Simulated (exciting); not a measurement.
# NbRu3 (Pm-3m) in exciting: equation of state

Aim: energy against volume of NbRu3 in PBEsol, for its equilibrium volume and stiffness.

All numbers are computed with exciting sodium; they aren't measurements. Logs are shortened: lines on timing, memory, paths and dates and some standing lists are left out, and cuts for length are marked.

## 1. The structure

Symmetry: Pm-3m, No. 221, cubic system. Conventional cell: a = 3.885 Å, b = 3.885 Å, c = 3.885 Å, α = 90.00°, β = 90.00°, γ = 90.00°. Ru (site symmetry 4/mmm) is surrounded by 8 Ru at 2.75 Å and 4 Nb at 2.75 Å. Nb (site symmetry m-3m) is surrounded by 12 Ru at 2.75 Å.

The cell comes from a database or a generator and needn't be the stable form of this composition.

## 2. Equation of state, PBEsol, 13.78 Å³/atom (volume scaled by 0.94)

Input file input.xml:

```xml
<input>
  <title>NbRu3</title>
  <structure speciespath="./" tshift="false">
    <crystal scale="1">
      <basevect>7.191921114868 0.000000000000 0.000000000000</basevect>
      <basevect>0.000000000000 7.191921114868 0.000000000000</basevect>
      <basevect>0.000000000000 0.000000000000 7.191921114868</basevect>
    </crystal>
    <species speciesfile="Ru.xml" rmt="2.3">
      <atom coord="0.500000000000 0.000000000000 0.500000000000"/>
      <atom coord="0.500000000000 0.500000000000 0.000000000000"/>
      <atom coord="0.000000000000 0.500000000000 0.500000000000"/>
    </species>
    <species speciesfile="Nb.xml" rmt="2.3">
      <atom coord="0.000000000000 0.000000000000 0.000000000000"/>
    </species>
  </structure>
  <groundstate do="fromscratch" ngridk="7 7 7" rgkmax="9" gmaxvr="14" lmaxapw="10" lmaxmat="10" lmaxvr="8" xctype="GGA_PBE_SOL" stype="Fermi Dirac" swidth="0.00183747" nempty="30" ValenceRelativity="iora*" epsengy="1e-05" epspot="1e-05" maxscl="60" outputlevel="normal"/>
</input>
```

Potentials or basis: all-electron LAPW+lo, shipped species files, valence relativity iora*.

Started as:

```
> OMP_NUM_THREADS=1 exciting_smp
```

INFO.OUT:

```text
================================================================================
EXCITING SODIUM started
[... 10 lines left out ...]

 Lattice vectors (cartesian) :
      7.1919211149      0.0000000000      0.0000000000
      0.0000000000      7.1919211149      0.0000000000
      0.0000000000      0.0000000000      7.1919211149

 Reciprocal lattice vectors (cartesian) :
      0.8736449145      0.0000000000      0.0000000000
      0.0000000000      0.8736449145      0.0000000000
      0.0000000000      0.0000000000      0.8736449145

 Unit cell volume                           :     371.9929810541
 Brillouin zone volume                      :       0.6668142306

 Species :    1 (Ru)
     parameters loaded from                 :    Ru.xml
     name                                   :    ruthenium
     nuclear charge                         :     -44.00000000
     electronic charge                      :      44.00000000
     atomic mass                            :  184239.33920000
     muffin-tin radius                      :       2.30000000
     # of radial points in muffin-tin       :     400

     atomic positions (lattice) :
       1 :   0.50000000  0.00000000  0.50000000
       2 :   0.50000000  0.50000000  0.00000000
       3 :   0.00000000  0.50000000  0.50000000

 Species :    2 (Nb)
     parameters loaded from                 :    Nb.xml
     name                                   :    niobium
     nuclear charge                         :     -41.00000000
     electronic charge                      :      41.00000000
     atomic mass                            :  169357.97030000
     muffin-tin radius                      :       2.30000000
     # of radial points in muffin-tin       :     400

     atomic positions (lattice) :
       1 :   0.00000000  0.00000000  0.00000000

 Total number of atoms per unit cell        :       4

 Spin treatment                             :    spin-unpolarised

 Number of Bravais lattice symmetries       :      48
 Number of crystal symmetries               :      48

 k-point grid                               :       7    7    7
 Total number of k-points                   :      20
 k-point set is reduced with crystal symmetries

 R^MT_min * |G+k|_max (rgkmax)              :       9.00000000
 Species with R^MT_min                      :       1 (Ru)
 Maximum |G+k| for APW functions            :       3.91304348
 Maximum |G| for potential and density      :      14.00000000

 G-vector grid sizes                        :      36    36    36
 Total number of G-vectors                  :   17077

 Maximum angular momentum used for
     APW functions                          :      10
     computing H and O matrix elements      :      10
     potential and density                  :       8
     inner part of muffin-tin               :       2

 Total nuclear charge                       :    -173.00000000
 Total electronic charge                    :     173.00000000
 Total core charge                          :     112.00000000
 Total valence charge                       :      61.00000000

 Number of empty states                     :      30
 Total number of valence states             :      61

 Maximum Hamiltonian size                   :     441
 Maximum number of plane-waves              :     389
 Total number of local-orbitals             :      52

 Exchange-correlation type                  :      22
     PBEsol, Phys. Rev. Lett. 100, 136406 (2008)
     Generalised gradient approximation (GGA)

[... 20 lines left out ...]
+ SCF iteration number :    1                                                  +
++++++++++++++++++++++++++++++++++++++++++++++++++++++++++++++++++++++++++++++++
 Total energy                               :    -17370.12276266
 _______________________________________________________________
 Fermi energy                               :         0.55213509
 Kinetic energy                             :     18110.19516158
 Coulomb energy                             :    -34969.58934140
 Exchange energy                            :      -500.35829539
 Correlation energy                         :       -10.37028744

 DOS at Fermi energy (states/Ha/cell)       :        97.08162647

 Electron charges :
     core                                   :       112.00000000
     core leakage                           :         0.00001131
     valence                                :        61.00000000
     interstitial                           :         8.74621289
     charge in muffin-tin spheres :
                  atom     1    Ru          :        41.95469783
                  atom     2    Ru          :        41.95469783
                  atom     3    Ru          :        41.95469783
                  atom     4    Nb          :        38.38969363
     total charge in muffin-tins            :       164.25378711
     total charge                           :       173.00000000

++++++++++++++++++++++++++++++++++++++++++++++++++++++++++++++++++++++++++++++++
+ SCF iteration number :    2                                                  +
++++++++++++++++++++++++++++++++++++++++++++++++++++++++++++++++++++++++++++++++
 Total energy                               :    -17394.24878972
 _______________________________________________________________
 Fermi energy                               :         0.53561663
 Kinetic energy                             :     18096.84539355
 Coulomb energy                             :    -34979.71611418
 Exchange energy                            :      -501.00804665
 Correlation energy                         :       -10.37002244

 DOS at Fermi energy (states/Ha/cell)       :        95.47162645

 Electron charges :
     core                                   :       112.00000000
     core leakage                           :         0.00001091
     valence                                :        61.00000000
     interstitial                           :         8.30220230
     charge in muffin-tin spheres :
                  atom     1    Ru          :        42.14952120
                  atom     2    Ru          :        42.14952120
                  atom     3    Ru          :        42.14952120
                  atom     4    Nb          :        38.24923409
     total charge in muffin-tins            :       164.69779770
     total charge                           :       173.00000000

 RMS change in effective potential (target) :  0.495475E-01  ( 0.100000E-04)
 Absolute change in total energy   (target) :   24.1260      ( 0.100000E-04)
 Charge distance                   (target) :  0.810727E-02  ( 0.100000E-04)

++++++++++++++++++++++++++++++++++++++++++++++++++++++++++++++++++++++++++++++++
+ SCF iteration number :    3                                                  +
++++++++++++++++++++++++++++++++++++++++++++++++++++++++++++++++++++++++++++++++
 Total energy                               :    -17401.27669173
 _______________________________________________________________
 Fermi energy                               :         0.53088134
 Kinetic energy                             :     18092.72267594
 Coulomb energy                             :    -34982.45792194
 Exchange energy                            :      -501.17140531
 Correlation energy                         :       -10.37004041

 DOS at Fermi energy (states/Ha/cell)       :        92.34984188

 Electron charges :
     core                                   :       112.00000000
     core leakage                           :         0.00001062
     valence                                :        61.00000000
     interstitial                           :         8.19270460
     charge in muffin-tin spheres :
                  atom     1    Ru          :        42.10727444
                  atom     2    Ru          :        42.10727444
                  atom     3    Ru          :        42.10727444
                  atom     4    Nb          :        38.48547208
     total charge in muffin-tins            :       164.80729540
     total charge                           :       173.00000000
[... 318 lines left out ...]
 Electron charges :
     core                                   :       112.00000000
     core leakage                           :         0.00001064
     valence                                :        61.00000000
     interstitial                           :         8.02197411
     charge in muffin-tin spheres :
                  atom     1    Ru          :        42.15755825
                  atom     2    Ru          :        42.15755825
                  atom     3    Ru          :        42.15755825
                  atom     4    Nb          :        38.50535115
     total charge in muffin-tins            :       164.97802589
     total charge                           :       173.00000000

 RMS change in effective potential (target) :  0.295973E-08  ( 0.100000E-04)
 Absolute change in total energy   (target) :  0.119016E-05  ( 0.100000E-04)
 Charge distance                   (target) :  0.496782E-09  ( 0.100000E-04)

++++++++++++++++++++++++++++++++++++++++++++++++++++++++++++++++++++++++++++++++
+ SCF iteration number :   15                                                  +
++++++++++++++++++++++++++++++++++++++++++++++++++++++++++++++++++++++++++++++++
 Total energy                               :    -17407.12183634
 _______________________________________________________________
 Fermi energy                               :         0.52316232
 Kinetic energy                             :     18088.40305143
 Coulomb energy                             :    -34983.81126162
 Exchange energy                            :      -501.34400826
 Correlation energy                         :       -10.36961789

 DOS at Fermi energy (states/Ha/cell)       :       109.29788015

 Electron charges :
     core                                   :       112.00000000
     core leakage                           :         0.00001064
     valence                                :        61.00000000
     interstitial                           :         8.02197410
     charge in muffin-tin spheres :
                  atom     1    Ru          :        42.15755825
                  atom     2    Ru          :        42.15755825
                  atom     3    Ru          :        42.15755825
                  atom     4    Nb          :        38.50535114
     total charge in muffin-tins            :       164.97802590
     total charge                           :       173.00000000

 RMS change in effective potential (target) :  0.114986E-08  ( 0.100000E-04)
 Absolute change in total energy   (target) :  0.174885E-06  ( 0.100000E-04)
 Charge distance                   (target) :  0.212428E-09  ( 0.100000E-04)

++++++++++++++++++++++++++++++++++++++++++++++++++++++++++++++++++++++++++++++++
| Convergency criteria checked for the last 2 iterations                       +
| Convergence targets achieved. Performing final SCF iteration                 +
++++++++++++++++++++++++++++++++++++++++++++++++++++++++++++++++++++++++++++++++
 Total energy                               :    -17407.12183599
 _______________________________________________________________
 Fermi energy                               :         0.52316232
 Kinetic energy                             :     18088.40305136
 Coulomb energy                             :    -34983.81126121
 Exchange energy                            :      -501.34400825
 Correlation energy                         :       -10.36961789

 DOS at Fermi energy (states/Ha/cell)       :       109.29788063

 Electron charges :
     core                                   :       112.00000000
     core leakage                           :         0.00001064
     valence                                :        61.00000000
     interstitial                           :         8.02197410
     charge in muffin-tin spheres :
                  atom     1    Ru          :        42.15755825
                  atom     2    Ru          :        42.15755825
                  atom     3    Ru          :        42.15755825
                  atom     4    Nb          :        38.50535114
     total charge in muffin-tins            :       164.97802590
     total charge                           :       173.00000000

++++++++++++++++++++++++++++++++++++++++++++++++++++++++++++++++++++++++++++++++
[... 12 lines left out ...]
| EXCITING SODIUM stopped                                                      =
================================================================================
```

Run time: 2.4 min. Hardware: 1 thread of Arm Neoverse V1, shared host; peak memory 0.19 GiB.

Results:

| Quantity | Value |
| --- | --- |
| Free energy | -473671.9473 eV |
| Band gap on the k mesh | none (metal or under the smearing width) |
| All electrons inside the program's atomic spheres | Ru 42.16; Nb 38.51 (radii Ru 2.3, Nb 2.3 bohr) |

Caveat: the log's total energy holds no entropy term; the free energy is that total less TS from the occupations.

## 3. Equation of state, PBEsol, 14.07 Å³/atom (volume scaled by 0.96)

input.xml: that of step 2 with these lines changed.

```diff
@@ -4,5 +4,5 @@
     <crystal scale="1">
-      <basevect>7.191921114868 0.000000000000 0.000000000000</basevect>
-      <basevect>0.000000000000 7.191921114868 0.000000000000</basevect>
-      <basevect>0.000000000000 0.000000000000 7.191921114868</basevect>
+      <basevect>7.242570115519 0.000000000000 0.000000000000</basevect>
+      <basevect>0.000000000000 7.242570115519 0.000000000000</basevect>
+      <basevect>0.000000000000 0.000000000000 7.242570115519</basevect>
     </crystal>
```

Potentials or basis: all-electron LAPW+lo, shipped species files, valence relativity iora*.

Started as:

```
> OMP_NUM_THREADS=1 exciting_smp
```

Run time: 2.5 min. Hardware: 1 thread of Arm Neoverse V1, shared host; peak memory 0.19 GiB.

Results (log left out):

```yaml
Free_energy: -473672.0507 eV
Band_gap_on_the_k_mesh: none (metal or under the smearing width)
All_electrons_inside_the_program's_atomic_spheres: Ru 42.12; Nb 38.47 (radii Ru 2.3, Nb 2.3 bohr)
```

Caveat: the log's total energy holds no entropy term; the free energy is that total less TS from the occupations.

(Part 1 of 2 ends here.)
